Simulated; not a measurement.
MgPd: pressure against volume scale

Periodic Kohn-Sham DFT of a crystal at fixed atoms, scaled to volume_scale times the given cell; pressure positive in compression, energy less spherical unpolarised free atoms, largest_vzz the field gradient of largest size among the nuclei. The results are calculated, by an electronic-structure code.

The cell before it is scaled or strained (space group Pm-3m, No. 221):
```
CELL_PARAMETERS angstrom
3.16000 0.00000 0.00000
0.00000 3.16000 0.00000
0.00000 0.00000 3.16000
ATOMIC_POSITIONS crystal
Mg 0.00000 0.00000 0.00000
Pd 0.50000 0.50000 0.50000
```

Settings of every row: method frozen-core PAW; functional PBE; relativity scalar; k mesh 10x10x10; filling fermi-dirac; smearing width 0.05 eV; wave cutoff 420 eV; paw set soft_2.

Atom start moment: 0 on all atoms.

```csv
row,volume scale,V (Å³/atom),pressure (GPa)
1,0.9405,14.839,9.973
2,0.98,15.462,?
3,1,15.777,2.572
4,1.02,16.093,0.575
5,1.06,16.724,-2.821
```

Question: what pressure should row 2 give?

Worked fit of pressure. Take u = (V_r/V)^(2/3) − 1 with V_r = 15.935 Å³ an atom, which is twice the finite (Eulerian) strain; such expansions in the strain, on which the Birch-Murnaghan equation of state is built, carry the rest volume and the bulk modulus. The shown rows have u = 0.04865, 0.00667, -0.00656, -0.0317. Least squares give pressure = 1.5454 + 151.711 × u + 442.05 × u² GPa; a straight line predicts inner rows, each left out in turn, worse (root mean square 0.45 against 0.011 GPa). The rows lie off it by 0.001, -0.005, 0.006, -0.001 (root mean square 0.004 GPa). The pressure vanishes at u = -0.0105, or V = 16.19 Å³ an atom, and there the bulk modulus at fixed shape and fractions is B = −V dP/dV = (2/3)(1 + u) dP/du = 93.9 GPa. The withheld row has u = 0.02029, so the fit gives 1.5454 + 151.711 × (0.02029) + 442.05 × (0.02029)² = 4.806 GPa.

The calculation gave 4.796 GPa. The fit lies 0.010 GPa (0.078 % of the column's range) above it; its largest miss of a shown row is 0.006 GPa.

Cost: 5 timed runs behind this (inputs of 2 atoms) needed 2.1 to 9.4 s of wall time each (median 2.7 s), on one thread (processor not recorded). The program was a development build.
